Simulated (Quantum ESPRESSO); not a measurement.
# PrTe (Fm-3m) in Quantum ESPRESSO: single point with PBE

Aim: the single point of PrTe with PBE.

Program: Quantum ESPRESSO 7.5. These are calculated values, not measurements. Logs are shortened: lines on timing, memory, paths and dates and some standing lists are left out, and cuts for length are marked.

### 1 The structure

Symmetry: Fm-3m, No. 225, cubic system. Conventional cell: a = 6.317 Å, b = 6.317 Å, c = 6.317 Å, α = 90.00°, β = 90.00°, γ = 90.00°. Around Pr (site symmetry m-3m) lie 6 Te at 3.16 Å. Te (site symmetry m-3m) is surrounded by 6 Pr at 3.16 Å.

### 2 Single point, PBE, collinear spin, ferromagnetic start

pw.in

```
&CONTROL
  calculation = 'scf'
  prefix = 'pwscf'
  outdir = './tmp'
  pseudo_dir = './pseudo'
  tprnfor = .true.
  tstress = .true.
  disk_io = 'nowf'
/
&SYSTEM
  ibrav = 0
  nat = 2
  ntyp = 2
  ecutwfc = 55
  ecutrho = 440
  nbnd = 19
  occupations = 'smearing'
  smearing = 'fd'
  degauss = 0.00367493
  nspin = 2
  starting_magnetization(1) = 0.2692
  starting_magnetization(2) = 0
/
&ELECTRONS
  conv_thr = 4d-10
  electron_maxstep = 120
  mixing_beta = 0.3
/
ATOMIC_SPECIES
Pr   140.9077 Pr.paw.z_13.atompaw.wentzcovitch.v1.2.upf
Te   127.6000 Te_pbe_v1.uspp.F.UPF
CELL_PARAMETERS angstrom
   0.0000000000    3.1586000000    3.1586000000
   3.1586000000    0.0000000000    3.1586000000
   3.1586000000    3.1586000000    0.0000000000
ATOMIC_POSITIONS crystal
Pr     0.0000000000    0.0000000000    0.0000000000
Te     0.5000000000    0.5000000000    0.5000000000
K_POINTS automatic
7 7 7 0 0 0
```

Potentials or basis: SSSP 1.3 efficiency PBE.

Started as:

```
> OMP_NUM_THREADS=1 pw.x -in pw.in > pw.out
```

pw.out:

```text
This program is part of the open-source Quantum ESPRESSO suite
     for quantum simulation of materials; please cite
         "P. Giannozzi et al., J. Phys.:Condens. Matter 21 395502 (2009);
         "P. Giannozzi et al., J. Phys.:Condens. Matter 29 465901 (2017);
         "P. Giannozzi et al., J. Chem. Phys. 152 154105 (2020);
     in publications or presentations arising from this work. More details at

     file Pr.paw.z_13.atompaw.wentzcovitch.v1.2.upf: wavefunction(s)  6S 0P 5D 0D 0F renormalized
     Message from routine setup:
     using ibrav=0 with symmetry is DISCOURAGED, use correct ibrav instead

     G-vector sticks info
     --------------------
     sticks:   dense  smooth     PW     G-vecs:    dense   smooth      PW
     Sum        2161    1069    313                66299    23409    3719

     Using Slab Decomposition

     bravais-lattice index     =            0
     lattice parameter (alat)  =       8.4413  a.u.
     unit-cell volume          =     425.3148 (a.u.)^3
     number of atoms/cell      =            2
     number of atomic types    =            2
     number of electrons       =        19.00
     number of Kohn-Sham states=           19
     kinetic-energy cutoff     =      55.0000  Ry
     charge density cutoff     =     440.0000  Ry
     scf convergence threshold =      4.0E-10
     mixing beta               =       0.3000
     number of iterations used =            8  plain     mixing
     Exchange-correlation= SLA  PW   PBE  PBE
                           (   1   4   3   4   0   0   0)

     celldm(1)=   8.441284  celldm(2)=   0.000000  celldm(3)=   0.000000
     celldm(4)=   0.000000  celldm(5)=   0.000000  celldm(6)=   0.000000

     crystal axes: (cart. coord. in units of alat)
               a(1) = (   0.000000   0.707107   0.707107 )
               a(2) = (   0.707107   0.000000   0.707107 )
               a(3) = (   0.707107   0.707107   0.000000 )

     reciprocal axes: (cart. coord. in units 2 pi/alat)
               b(1) = ( -0.707107  0.707107  0.707107 )
               b(2) = (  0.707107 -0.707107  0.707107 )
               b(3) = (  0.707107  0.707107 -0.707107 )

     PseudoPot. # 1 for Pr read from file:
     Pr.paw.z_13.atompaw.wentzcovitch.v1.2.upf
     Pseudo is Projector augmented-wave + core cor, Zval = 13.0
     Generated using ATOMPAW code
     Shape of augmentation charge: BESSEL
     Using radial grid of 1103 points,  8 beta functions with:
                l(1) =   0
                l(2) =   0
                l(3) =   1
                l(4) =   1
                l(5) =   2
                l(6) =   2
                l(7) =   3
                l(8) =   3
     Q(r) pseudized with 0 coefficients

     PseudoPot. # 2 for Te read from file:
     Te_pbe_v1.uspp.F.UPF
     Pseudo is Ultrasoft + core correction, Zval =  6.0
     Generated by new atomic code, or converted to UPF format
     Using radial grid of  891 points,  5 beta functions with:
                l(1) =   0
                l(2) =   0
                l(3) =   1
                l(4) =   1
                l(5) =   2
     Q(r) pseudized with  6 coefficients,  rinner =    1.800   1.800   1.800
                                                       1.800   1.800

     atomic species   valence    mass     pseudopotential
     Pr               13.00   140.90770     Pr( 1.00)
     Te                6.00   127.60000     Te( 1.00)

     Starting magnetic structure
     atomic species   magnetization
     Pr              0.269
     Te              0.000

     48 Sym. Ops., with inversion, found

   Cartesian axes

     site n.     atom                  positions (alat units)
         1        Pr     tau(   1) = (   0.0000000   0.0000000   0.0000000  )
         2        Te     tau(   2) = (   0.7071068   0.7071068   0.7071068  )

     number of k points=    20  Fermi-Dirac smearing, width (Ry)=  0.0037
                       cart. coord. in units 2pi/alat
        k(    1) = (   0.0000000   0.0000000   0.0000000), wk =   0.0029155
        k(    2) = (   0.1010153   0.1010153  -0.1010153), wk =   0.0233236
        k(    3) = (   0.2020305   0.2020305  -0.2020305), wk =   0.0233236
        k(    4) = (   0.3030458   0.3030458  -0.3030458), wk =   0.0233236
        k(    5) = (   0.2020305  -0.0000000   0.0000000), wk =   0.0174927
        k(    6) = (   0.3030458   0.1010153  -0.1010153), wk =   0.0699708
[... 12 lines left out ...]
        k(   19) = (  -0.1010153  -0.5050763   0.7071068), wk =   0.0699708
        k(   20) = (   0.0000000  -0.4040610   0.6060915), wk =   0.0699708

     Dense  grid:    66299 G-vectors     FFT dimensions: (  60,  60,  60)

     Smooth grid:    23409 G-vectors     FFT dimensions: (  40,  40,  40)

     Generating pointlists ...
     new r_m :   0.2917 (alat units)  2.4622 (a.u.) for type    1
     new r_m :   0.2917 (alat units)  2.4622 (a.u.) for type    2

     Initial potential from superposition of free atoms

     starting charge      18.9924, renormalised to      19.0000
     Starting wfcs are   36 randomized atomic wfcs

     Self-consistent Calculation

     iteration #  1     ecut=    55.00 Ry     beta= 0.30
     Davidson diagonalization with overlap
     ethr =  1.00E-02,  avg # of iterations =  2.0

     total energy              =    -534.89061476 Ry
     estimated scf accuracy    <       0.35718779 Ry

     total magnetization       =     3.00 Bohr mag/cell
     absolute magnetization    =     3.22 Bohr mag/cell

     iteration #  2     ecut=    55.00 Ry     beta= 0.30
     Davidson diagonalization with overlap
     ethr =  1.88E-03,  avg # of iterations =  3.3

     total energy              =    -534.87803321 Ry
     estimated scf accuracy    <       1.44350363 Ry

     total magnetization       =     1.13 Bohr mag/cell
     absolute magnetization    =     1.21 Bohr mag/cell
[... 11 lines left out ...]
     iteration #  4     ecut=    55.00 Ry     beta= 0.30
     Davidson diagonalization with overlap
     ethr =  1.57E-04,  avg # of iterations =  3.1

     total energy              =    -535.05503395 Ry
     estimated scf accuracy    <       0.00287619 Ry

     total magnetization       =     2.56 Bohr mag/cell
     absolute magnetization    =     2.65 Bohr mag/cell

     iteration #  5     ecut=    55.00 Ry     beta= 0.30
     Davidson diagonalization with overlap
     c_bands:  1 eigenvalues not converged
     ethr =  1.51E-05,  avg # of iterations =  5.8

     total energy              =    -535.05786113 Ry
     estimated scf accuracy    <       0.00072722 Ry

     total magnetization       =     2.60 Bohr mag/cell
     absolute magnetization    =     2.69 Bohr mag/cell

     iteration #  6     ecut=    55.00 Ry     beta= 0.30
     Davidson diagonalization with overlap
     ethr =  3.83E-06,  avg # of iterations =  3.7

     total energy              =    -535.06119980 Ry
     estimated scf accuracy    <       0.00073152 Ry

     total magnetization       =     2.59 Bohr mag/cell
     absolute magnetization    =     2.68 Bohr mag/cell

     iteration #  7     ecut=    55.00 Ry     beta= 0.30
     Davidson diagonalization with overlap
     ethr =  3.83E-06,  avg # of iterations =  2.6

     total energy              =    -534.90273268 Ry
     estimated scf accuracy    <       0.00085342 Ry

     total magnetization       =     2.56 Bohr mag/cell
     absolute magnetization    =     2.65 Bohr mag/cell

     iteration #  8     ecut=    55.00 Ry     beta= 0.30
     Davidson diagonalization with overlap
     c_bands:  1 eigenvalues not converged
     c_bands:  1 eigenvalues not converged
     c_bands:  1 eigenvalues not converged
     ethr =  3.83E-06,  avg # of iterations = 11.6

     total energy              =    -535.05483174 Ry
     estimated scf accuracy    <       0.02229366 Ry

     total magnetization       =     2.55 Bohr mag/cell
     absolute magnetization    =     2.62 Bohr mag/cell

     iteration #  9     ecut=    55.00 Ry     beta= 0.30
     Davidson diagonalization with overlap
     c_bands:  1 eigenvalues not converged
     ethr =  3.83E-06,  avg # of iterations = 10.6

     total energy              =    -535.06553347 Ry
     estimated scf accuracy    <       0.00045763 Ry

     total magnetization       =     2.57 Bohr mag/cell
     absolute magnetization    =     2.65 Bohr mag/cell

     iteration # 10     ecut=    55.00 Ry     beta= 0.30
     Davidson diagonalization with overlap
     ethr =  2.41E-06,  avg # of iterations =  1.4

     total energy              =    -535.06683504 Ry
     estimated scf accuracy    <       0.00028051 Ry

     total magnetization       =     2.55 Bohr mag/cell
     absolute magnetization    =     2.63 Bohr mag/cell

     iteration # 11     ecut=    55.00 Ry     beta= 0.30
     Davidson diagonalization with overlap
     ethr =  1.48E-06,  avg # of iterations =  2.3
[... 117 lines left out ...]
     iteration # 23     ecut=    55.00 Ry     beta= 0.30
     Davidson diagonalization with overlap
     ethr =  7.18E-12,  avg # of iterations =  3.5

     total energy              =    -535.06751817 Ry
     estimated scf accuracy    <          1.0E-09 Ry

     total magnetization       =     2.51 Bohr mag/cell
     absolute magnetization    =     2.58 Bohr mag/cell

     iteration # 24     ecut=    55.00 Ry     beta= 0.30
     Davidson diagonalization with overlap
     ethr =  5.40E-12,  avg # of iterations =  2.4

     Magnetic moment per site  (integrated on atomic sphere of radius R)
     atom   1 (R=0.292)  charge= 10.6192  magn=  2.3225
     atom   2 (R=0.292)  charge=  4.4839  magn= -0.0314

     End of self-consistent calculation

 ------ SPIN UP ------------

          k = 0.0000 0.0000 0.0000 (  2891 PWs)   bands (ev):

   -25.7341  -7.7836  -7.7836  -7.7836  -1.7751   8.4292   8.4292   8.4292
    10.5690  10.5690  10.5690  10.6663  10.6663  10.6663  11.2209  11.3746
    11.3746  11.7377  11.7377

          k = 0.1010 0.1010-0.1010 (  2899 PWs)   bands (ev):

   -25.7309  -7.8631  -7.7871  -7.7871  -1.5746   7.5582   7.9760   7.9760
    10.4565  10.4565  10.5703  10.5975  10.9927  10.9927  11.3103  11.3103
    11.3377  11.7715  12.6830

          k = 0.2020 0.2020-0.2020 (  2926 PWs)   bands (ev):

   -25.7238  -8.0304  -7.7949  -7.7949  -1.1030   6.2126   7.2839   7.2839
    10.4037  10.4037  10.5731  10.6618  11.1272  11.1272  11.3956  11.9466
    11.9466  12.0947  14.4507

          k = 0.3030 0.3030-0.3030 (  2929 PWs)   bands (ev):
[... 65 lines left out ...]
          k = 0.6061-0.0000 0.0000 (  2930 PWs)   bands (ev):

   -25.7128  -8.0313  -7.8802  -7.8802  -1.2719   6.6412   7.9008   7.9008
     9.0636  10.4318  10.6105  10.6105  11.0838  11.3357  11.3357  11.4919
    12.3731  13.6090  13.9334

          k =-0.0000-0.6061 0.6061 (  2926 PWs)   bands (ev):

   -25.7117  -8.0221  -7.9228  -7.8744  -1.2032   6.8218   7.2668   7.6672
     9.5111  10.4226  10.6023  10.6564  11.0722  11.2273  11.3366  11.4933
    13.1216  13.7453  13.8447

          k = 0.4041 0.2020 0.0000 (  2932 PWs)   bands (ev):

   -25.7187  -8.0275  -7.8707  -7.8178  -1.0452   6.0373   7.2046   7.4924
    10.1698  10.4229  10.5600  10.6394  11.0982  11.1660  11.4205  11.5517
    12.6201  13.2347  13.3339

          k =-0.2020-0.4041 0.6061 (  2941 PWs)   bands (ev):

   -25.7144  -8.0692  -7.8985  -7.8379  -0.8991   5.9433   6.9502   7.1217
    10.3235  10.3883  10.5701  10.8470  11.0673  11.1429  11.4681  11.9185
    12.7575  13.3597  13.9744

          k =-0.1010-0.5051 0.7071 (  2934 PWs)   bands (ev):

   -25.7125  -8.0204  -7.9085  -7.8876  -1.1098   6.5776   7.1593   7.3746
     9.9246  10.4142  10.5876  10.6989  11.0643  11.1763  11.4605  11.5150
    12.9841  13.2778  13.9146

          k = 0.0000-0.4041 0.6061 (  2939 PWs)   bands (ev):

   -25.7121  -7.9878  -7.9718  -7.8775  -1.0073   6.4459   6.9528   7.1235
    10.2748  10.3827  10.5821  10.9134  10.9943  11.1461  11.4898  11.8094
    12.5889  13.4642  13.8610

 ------ SPIN DOWN ----------

          k = 0.0000 0.0000 0.0000 (  2891 PWs)   bands (ev):

   -24.6573  -6.9570  -6.9570  -6.9570  -1.7498   8.5320   8.5320   8.5320
    11.0962  11.0962  11.0962  11.7059  11.7059  11.9940  12.7165  12.7165
    12.7165  12.8649  12.8649

          k = 0.1010 0.1010-0.1010 (  2899 PWs)   bands (ev):

   -24.6538  -7.0519  -6.9604  -6.9604  -1.5384   7.6788   8.0747   8.0747
    11.0971  11.3606  11.3606  12.0197  12.0197  12.1518  12.6476  12.8669
    12.8842  12.8842  13.2205

          k = 0.2020 0.2020-0.2020 (  2926 PWs)   bands (ev):

   -24.6457  -7.2481  -6.9680  -6.9680  -1.0498   6.3567   7.3791   7.3791
    11.2494  11.9418  11.9418  12.2283  12.2283  12.2768  12.8567  12.8713
    13.0044  13.0044  14.8083

          k = 0.3030 0.3030-0.3030 (  2929 PWs)   bands (ev):
[... 65 lines left out ...]
          k = 0.6061-0.0000 0.0000 (  2930 PWs)   bands (ev):

   -24.6333  -7.2319  -7.0632  -7.0632  -1.2758   6.7920   8.0358   8.0358
     9.4241  12.0993  12.2725  12.2725  12.3296  12.5622  12.8000  12.9423
    12.9423  13.9661  14.5220

          k =-0.0000-0.6061 0.6061 (  2926 PWs)   bands (ev):

   -24.6321  -7.2200  -7.1142  -7.0564  -1.2047   6.9776   7.4182   7.7904
     9.9211  12.0829  12.2134  12.2579  12.3326  12.6201  12.8063  12.9456
    13.5530  14.1918  14.3494

          k = 0.4041 0.2020 0.0000 (  2932 PWs)   bands (ev):

   -24.6400  -7.2414  -7.0529  -6.9931  -1.0071   6.1716   7.3042   7.6415
    10.7637  12.0499  12.1582  12.1742  12.3060  12.4730  12.8341  12.9456
    13.1725  13.7861  13.8722

          k =-0.2020-0.4041 0.6061 (  2941 PWs)   bands (ev):

   -24.6352  -7.2878  -7.0830  -7.0157  -0.8673   6.0974   7.0625   7.2521
    11.3568  11.9731  12.1752  12.2895  12.3262  12.4626  12.8260  13.0179
    13.4059  13.8893  14.4329

          k =-0.1010-0.5051 0.7071 (  2934 PWs)   bands (ev):

   -24.6331  -7.2227  -7.0945  -7.0742  -1.1006   6.7303   7.2773   7.5318
    10.4537  12.0484  12.1863  12.2897  12.3298  12.5535  12.7966  12.9790
    13.4381  13.8373  14.5014

          k = 0.0000-0.4041 0.6061 (  2939 PWs)   bands (ev):

   -24.6325  -7.1910  -7.1644  -7.0618  -0.9914   6.5832   7.1105   7.2519
    11.2797  11.8246  12.1770  12.3009  12.3309  12.4461  12.7966  13.0424
    13.3598  13.8700  14.4404

     the Fermi energy is    10.5923 ev

!    total energy              =    -535.06751817 Ry
     estimated scf accuracy    <          2.0E-11 Ry
     smearing contrib. (-TS)   =      -0.00447715 Ry
     internal energy E=F+TS    =    -535.06304102 Ry

     The total energy is F=E-TS. E is the sum of the following terms:
     one-electron contribution =     -16.93306174 Ry
     hartree contribution      =      21.16887128 Ry
     xc contribution           =     -26.78832232 Ry
     ewald contribution        =     -92.97333783 Ry
     one-center paw contrib.   =    -419.53719041 Ry

     total magnetization       =     2.51 Bohr mag/cell
     absolute magnetization    =     2.58 Bohr mag/cell

     convergence has been achieved in  24 iterations

     Forces acting on atoms (cartesian axes, Ry/au):

     atom    1 type  1   force =     0.00000000    0.00000000    0.00000000
     atom    2 type  2   force =    -0.00000000   -0.00000000    0.00000000

     Total force =     0.000000     Total SCF correction =     0.000000

     Computing stress (Cartesian axis) and pressure

          total   stress  (Ry/bohr**3)                   (kbar)     P=       30.03
   0.00020417  -0.00000000  -0.00000000           30.03       -0.00       -0.00
  -0.00000000   0.00020417  -0.00000000           -0.00       30.03       -0.00
  -0.00000000  -0.00000000   0.00020417           -0.00       -0.00       30.03

=------------------------------------------------------------------------------=
   JOB DONE.
=------------------------------------------------------------------------------=
```

Wall time 3.3 min (1 thread of Arm Neoverse V1, shared host); peak memory 0.71 GiB.

Results:

| Property | Result |
| --- | --- |
| Free energy | -7279.9645 eV |
| Pressure | 3.0 GPa |
| Band gap on the k mesh | none (metal or under the smearing width) |
| Net moment | 2.51 μB per cell |
| Absolute moment | 2.58 μB per cell |
| Site moments | Pr +2.32; Te -0.03 μB |
| Valence electrons inside the program's atomic spheres | Pr 10.62; Te 4.48 |

Caveat: the magnetic or orbital state may not be the lowest; spin-orbit coupling is left out, which moves the levels of the heavy elements; without U or exact exchange the f levels are misplaced, which can close gaps and shift moments and volumes.
